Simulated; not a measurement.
# KNbO3 (P4mm): notebook

Aim: see how the results for KNbO3 move with the level of theory and the settings. Levels: BLYP, B3LYP+U. Tasks: density of states, band structure.

Program: an electronic-structure code. These are calculated values, not measurements. Logs are shortened: lines on timing, memory, paths and dates and some standing lists are left out, and cuts for length are marked.

**1. The structure**

It takes space group P4mm (No. 99, tetragonal). Conventional cell: a = 3.996 Å, b = 3.996 Å, c = 4.063 Å, α = 90.00°, β = 90.00°, γ = 90.00°. Nb (site symmetry 4mm) has 5 O at 1.85 to 2.00 Å as nearest neighbours. K (site symmetry 4mm) is surrounded by 12 O at 2.79 to 2.91 Å. Around O (site symmetry 2mm) lie 2 Nb at 2.00 Å. O (site symmetry 4mm) has 1 Nb at 1.85 Å as nearest neighbours.

Measurements of this composition are mostly on another form, of space group No. 38.

**2. Density of states, BLYP**

The input, input.yaml:

```yaml
crystal:
  lattice: { a: 3.996, b: 3.996, c: 4.063, alpha: 90.0, beta: 90.0, gamma: 90.0 }
  space_group: 99
  reduce_to_primitive: true
  atoms:
    - { symbol: Nb, wyckoff: "1b", position: [0.5, 0.5, 0.5] }
    - { symbol: K, wyckoff: "1a", position: [0.0, 0.0, 0.018] }
    - { symbol: O, wyckoff: "2c", position: [0.0, 0.5, 0.54] }
    - { symbol: O, wyckoff: "1b", position: [0.5, 0.5, 0.044] }
hamiltonian:
  xc: blyp
  pseudopotentials: { kind: nc, accuracy: stringent }
kpoints:
  mp_grid: { grid: [7, 7, 7] }
scf:
  occupations: { method: cold, width: 0.05 }
  n_extra_bands: 12
output:
  forces: true
  stress: true
  eigenvalues: true
  dos: { projected: false, de: 0.05, nscf_kmesh: { grid: [11, 11, 11] } }
  write_density: true
  write_potential: true
  elf: true
  volumetric_format: npy
```

Potentials or basis: PseudoDojo stringent (PBE files).

Command:

```console
$ dft run input.yaml --threads 2 --pin off --max-ram 5120MiB --backend cpu --events-out ev --progress --plain --runs-dir out
```

The log of the run:

```text
Warning: RAYON_NUM_THREADS=2 ignored (pool sized by the plan → 2); use --threads N
crystal.space_group: 99 is read as P4mm: the typed cell holds Nb1K1O3 (Nb 1b, K 1a, O 2c, O 1b). Least distances (Å): Nb–Nb 3.996, Nb–K 3.438, Nb–O 1.853, K–K 3.996, K–O 2.786, O–O 2.826
crystal.space_group generates its sites in this order, which a site index counts, at these fractional coordinates of the primitive cell where crystal.reduce_to_primitive is true, and else of the cell that is read (crystal.supercell repeats the list replica by replica, and crystal.defects acts on that): 0: Nb [0.500000, 0.500000, 0.500000]; 1: K [0.000000, 0.000000, 0.018000]; 2: O [0.000000, 0.500000, 0.540000]; 3: O [0.500000, 0.000000, 0.540000]; 4: O [0.500000, 0.500000, 0.044000];
scf.n_extra_bands = 12 over 20 filled bands (N_el = 40.0): the run solves 32 bands
Engine: dft, x86_64-unknown-linux-gnu
Pseudopotentials: kind: nc
Pseudopotential: Nb, nc, valence charge 13, recommended cutoff 1115.666836 eV (normal), Nb.nc.paw (PseudoDojo's, or run here from an input of PseudoDojo's; its table is named by hamiltonian.pseudopotentials.accuracy)
Pseudopotential: K, nc, valence charge 9, recommended cutoff 1006.821291 eV (normal), K.nc.paw (PseudoDojo's, or run here from an input of PseudoDojo's; its table is named by hamiltonian.pseudopotentials.accuracy)
Pseudopotential: O, nc, valence charge 6, recommended cutoff 1251.723767 eV (normal), O.nc.paw (PseudoDojo's, or run here from an input of PseudoDojo's; its table is named by hamiltonian.pseudopotentials.accuracy)
Functional definition: BLYP
  parameter beta = 0.0042
  parameter a = 0.04918
  parameter b = 0.132
  parameter c = 0.2533
  parameter d = 0.349
  exchange = b88_x(beta = beta)
  correlation = lyp_c(a = a, b = b, c = c, d = d)
Crystal: 5 atoms, lattice volume = 64.878 Å³
Basis set: ecut = 1251.723767 eV, 6547 PW (Γ), exchange–correlation on 96×96×96 points (8 copies of the dense FFT grid, shifted against one another)
Bands: 32, of which v1, the nominal top of the filled ones, is band 20 counted from 1 (19 counted from 0)
Symmetry: 8 space group operations
Space group: P4mm (ITA 99), of the structure as read, at distance tolerance 4.0e-5 Å
k-points: 40 of 343 (time reversal used)
Non-local potential: Nb, projectors of the file, l = 0: 2, l = 1: 2, l = 2: 2
Non-local potential: K, projectors of the file, l = 0: 2, l = 1: 2, l = 2: 2
Non-local potential: O, projectors of the file, l = 0: 2, l = 1: 2, l = 2: 1
Initial density: superposition of atomic densities (chi_scale 0.1, normalization cell, long waves kept (reshape's long-wave potential 0.00 eV rms))
Initial wavefunctions: pseudopotential atomic-orbital guess
Functional: x = b88, c = lyp
SCF iter   1: F=—  HF=-3869.839572 eV  |F-HF|=—  |Δ(HF+E_count)|=         —  Δρ=8.65e-2  dr2=6.31e0  ethr=3.10e-3  ⟨swp⟩=7.8  Hψ=7650  notcnv=0  defer=6
preconditioner: auto → Resta (q_TF=auto, 2.517 Å⁻¹)  ε∞=3.5  [insulator: Δε(μ)=3.605 eV  Ē_g=15.947 eV  σ=0.050 eV  W_gap=1.00  n_scr=18 (ndim 8)  ℏωp=25.3 eV  f_vac=0.000  D(μ)=0.00/eV (n_scr^D=0)  ε∞_Penn≈3.5]
SCF iter   2: F=—  HF=-3868.257674 eV  |F-HF|=—  |Δ(HF+E_count)|=    1.58e0  S|Δr|=    0.00e0  Δρ=4.75e-2  dr2=9.69e-1  ethr=3.10e-3  ⟨swp⟩=3.0  Hψ=2672  notcnv=0  defer=275
SCF iter   3: F=—  HF=-3868.016470 eV  |F-HF|=—  |Δ(HF+E_count)|=   2.41e-1  S|Δr|=    0.00e0  Δρ=1.81e-2  dr2=2.64e-1  ethr=2.42e-3  ⟨swp⟩=2.8  Hψ=1765  notcnv=0  defer=275
SCF iter   4: F=—  HF=-3867.943471 eV  |F-HF|=—  |Δ(HF+E_count)|=   7.30e-2  S|Δr|=    0.00e0  Δρ=5.31e-3  dr2=1.28e-2  ethr=6.60e-4  ⟨swp⟩=3.3  Hψ=2095  notcnv=0  defer=278
SCF iter   5: F=—  HF=-3867.944238 eV  |F-HF|=—  |Δ(HF+E_count)|=   7.67e-4  S|Δr|=    0.00e0  Δρ=3.72e-3  dr2=8.37e-3  ethr=3.19e-5  ⟨swp⟩=2.1  Hψ=2287  notcnv=0  defer=278
SCF iter   6: F=—  HF=-3867.942688 eV  |F-HF|=—  |Δ(HF+E_count)|=   1.55e-3  S|Δr|=    0.00e0  Δρ=1.02e-3  dr2=7.42e-4  ethr=2.09e-5  ⟨swp⟩=1.9  Hψ=1406  notcnv=0  defer=278
SCF iter   7: F=—  HF=-3867.942591 eV  |F-HF|=—  |Δ(HF+E_count)|=   9.64e-5  S|Δr|=    0.00e0  Δρ=2.65e-4  dr2=2.94e-5  ethr=1.86e-6  ⟨swp⟩=2.8  Hψ=1905  notcnv=0  defer=278
SCF iter   8: F=—  HF=-3867.942693 eV  |F-HF|=—  |Δ(HF+E_count)|=   1.02e-4  S|Δr|=    0.00e0  Δρ=7.33e-5  dr2=3.90e-6  ethr=7.36e-8  ⟨swp⟩=2.1  Hψ=1534  notcnv=0  defer=278
SCF iter   9: F=-3867.942693 eV  HF=-3867.942693 eV  |F-HF|=2.16e-8  |Δ(HF+E_count)|=   5.87e-8  S|Δr|=    0.00e0  Δρ=8.93e-6  dr2=5.87e-8  ethr=2.50e-10  ⟨swp⟩=19.7  Hψ=14144  notcnv=0
SCF 1 converged in 9 iterations: F = -3867.942693 eV  dr2 = 5.87e-8
NSCF: frozen V_eff on 126 k-points
SCF converged after 9 iterations
Stability not checked: this state was not tested for a lower state beside it, because cold or Methfessel-Paxton smearing, or corrected tetrahedra, fill the levels in a way that the test cannot read (fill_not_monotonic; see scf.lower_state_search)
Free energy (F): -3867.942693 eV
Harris-Foulkes:  -3867.942693 eV  (|F-HF|=2.16e-8)
Internal energy: -3867.942693 eV  (E = F + TS)
E sigma→0 (E₀):  -3867.942693 eV
Fermi energy:    9.553335 eV
Step filling:    the computed levels leave a gap of 1.7034 eV = 34.1 smearing widths at the electron count; against every level under it full and every level over it empty, smearing changes F+E_penalty+E_count by -7.45e-131 meV and its σ→0 estimate by -1.59e-127 meV
--- Per-component energies (eV) ---
  E_band       = -210.382780
  E_kinetic    = 1688.348166
  E_local      = -2793.154463  (includes V_loc(G=0)·N_el)
  E_nonlocal   = 108.918636
  E_hartree    = 793.804681
  E_xc         = -870.721090
  E_vxc        = -802.100050  (∫ρ·V_xc dr)
  E_ewald      = -2795.138623
  E_smearing   = 0.000000  (= −TS)
  E_closure    = 0.000000  (closes the sum)
  Σ components = -3867.942693   (vs F -3867.942693, Δ=0.00e0)
--- Forces (eV/Å), atoms counted from 1 ---
  atom   1  Nb     0.00000000     0.00000000     0.37119206
  atom   2  K     -0.00000000    -0.00000000    -0.03312478
  atom   3  O      0.00000000    -0.00000000     0.01736051
  atom   4  O     -0.00000000     0.00000000     0.01736051
  atom   5  O     -0.00000000    -0.00000000    -0.37273080
  max |Σ_I F_I| component: 5.75e-5 eV/Å
--- Stress (GPa, compression-positive) ---
        7.386320       0.000000       0.000000
        0.000000       7.386320       0.000000
        0.000000       0.000000      10.141129
  P = ⅓ Tr σ = 8.3046 GPa (83.046 kbar)
--- Band table (eV; the first three rows and the last of 40) ---
  k-point 0: bands = ["-46.1474", "-22.3411", "-22.2127", "-22.2127", "-18.7322", "-8.3888", "-7.9660", "-7.9237", "-2.2831", "-2.2814", "-2.2814", "6.4737", "6.4953", "6.4953", "7.1518", "7.1518", "7.5917", "7.6930", "7.9134", "7.9134", "10.3681", "11.0173", "11.0173", "14.2259", "14.3520", "15.4510", "16.7237", "16.8470", "19.6027", "19.6027", "19.6315", "24.2072"]
  k-point 1: bands = ["-46.1471", "-22.3627", "-22.2120", "-22.2120", "-18.7277", "-8.3399", "-7.9201", "-7.8759", "-2.2761", "-2.2761", "-2.2559", "5.9270", "6.3786", "6.3786", "7.0134", "7.0134", "7.3896", "7.5120", "7.9288", "7.9288", "10.3869", "11.4011", "11.4011", "14.2305", "15.0296", "15.8490", "16.9597", "17.1007", "19.5253", "19.6701", "19.6701", "23.6657"]
  k-point 2: bands = ["-46.1463", "-22.4106", "-22.2104", "-22.2104", "-18.7177", "-8.3159", "-7.9119", "-7.5633", "-2.2642", "-2.2642", "-2.1942", "4.7034", "6.0943", "6.0943", "6.8354", "6.8354", "6.9992", "7.3414", "7.9314", "7.9314", "10.4297", "12.2236", "12.2236", "14.2395", "16.0504", "16.9333", "17.5130", "17.8686", "19.2947", "19.7815", "19.7815", "22.6848"]
  k-point 39: bands = ["-46.1413", "-22.4357", "-22.3303", "-22.3302", "-18.6852", "-7.2460", "-7.0722", "-7.0508", "-2.4920", "-2.4812", "-2.4399", "3.6602", "3.6904", "4.4518", "4.8875", "4.9540", "4.9585", "8.4359", "8.4628", "8.6648", "13.7881", "13.8200", "13.8460", "17.4554", "17.8302", "17.9174", "19.1026", "19.3744", "19.6987", "20.4009", "20.4427", "22.8173"]
```

Wall time 27 s (2 threads of Intel Xeon Platinum 8488C (Sapphire Rapids), shared host); peak memory 1 GiB.

What came out:

* Free energy: -3867.9427 eV
* Pressure: 8.3 GPa
* Largest force: 0.373 eV/Å
* Band gap on the k mesh: 1.70 eV, indirect (least direct gap 2.45 eV)

Forces on the atoms (eV/Å):
```
Nb   0.000  0.000  0.371
K    0.000  0.000 -0.033
O    0.000  0.000  0.017
O    0.000  0.000  0.017
O    0.000  0.000 -0.373
```

Levels at points of the mesh, in eV from the valence-band top:
```
           k point  band 16  band 17  band 18  band 19  band 20  band 21  band 22  band 23  band 24  band 25
(0.00, 0.00, 0.00)    -1.51    -1.07    -0.97    -0.75    -0.75     1.70     2.35     2.35     5.56     5.69
```

States per cell in windows of 1 eV (zero at the valence-band top; states under -8 eV left out):
| from (eV) | total |
| --- | --- |
| -8.0 | 0.00 |
| -7.0 | 0.00 |
| -6.0 | 0.12 |
| -5.0 | 2.39 |
| -4.0 | 3.70 |
| -3.0 | 4.14 |
| -2.0 | 4.09 |
| -1.0 | 3.49 |
| 0.0 | 0.07 |
| 1.0 | 0.03 |
| 2.0 | 0.81 |
| 3.0 | 1.80 |
| 4.0 | 2.97 |
| 5.0 | 0.57 |
| 6.0 | 1.00 |
| 7.0 | 0.97 |

Caveat: the potentials were made for another functional, which shifts forces and pressure; odd divisions of the mesh miss points on the zone boundary, where band edges often lie, so the gap on the mesh can be too wide. A k mesh can miss the band edges.

**3. Band structure, B3LYP+U**

The input, input.yaml:

```yaml
crystal:
  lattice:
    - [3.996, 0.0, 0.0]
    - [0.0, 3.996, 0.0]
    - [0.0, 0.0, 4.063]
  atoms:
    - { symbol: Nb, position: [0.5, 0.5, 0.5] }
    - { symbol: K, position: [0.0, 0.0, 0.018] }
    - { symbol: O, position: [0.0, 0.5, 0.54] }
    - { symbol: O, position: [0.5, 0.0, 0.54] }
    - { symbol: O, position: [0.5, 0.5, 0.044] }
hamiltonian:
  xc: b3lyp
  pseudopotentials: { kind: paw, accuracy: stringent }
  hubbard: { sites: [{ species: Nb, l: d, u_eff: 4.0 }], double_counting: fll }
kpoints:
  mp_grid: { grid: [4, 4, 4] }
  band_path:
    path:
      - [[0.0, 0.0, 0.0], [0.0, 0.5, 0.0], [0.5, 0.5, 0.0], [0.0, 0.0, 0.0], [0.0, 0.0, 0.5], [0.0, 0.5, 0.5], [0.5, 0.5, 0.5], [0.0, 0.0, 0.5]]
      - [[0.0, 0.5, 0.0], [0.0, 0.5, 0.5]]
      - [[0.5, 0.5, 0.0], [0.5, 0.5, 0.5]]
    npoints: 4
scf:
  occupations: { method: fermi_dirac, width: 0.1 }
  n_extra_bands: 12
output:
  forces: true
  stress: true
  eigenvalues: true
  fatbands: false
basis:
  ecutwfc: "350 eV"
```

Potentials or basis: SSSP precision PAW.

Command:

```console
$ dft run input.yaml --threads 2 --pin off --max-ram 5120MiB --backend cpu --events-out ev --progress --plain --runs-dir out
```

It took 3.3 min on 2 threads of Intel Xeon Platinum 8488C (Sapphire Rapids), shared host; peak memory 1.9 GiB.

These settings aren't checked as converged (typed here: hamiltonian.hubbard = {"sites": [{"species": "Nb", "l": "d", "u_eff": 4.0}], "double_counting": "fll"}; basis.ecutwfc = 350 eV): the numbers below hold their error.

What came out:

| Quantity | Value |
| --- | --- |
| Free energy | -7804.7089 eV |
| Pressure | 7.2 GPa |
| Largest force | 0.337 eV/Å |
| Band gap on the k mesh | 3.82 eV, indirect (least direct gap 4.75 eV) |
| Band gap along the path | 3.82 eV, indirect (least direct gap 4.73 eV) |

Caveat: the pressure holds a Pulay correction of +85.4 GPa for the finite cutoff; the cutoff lies under the one recommended for these potentials; the thresholds are loose for stress.
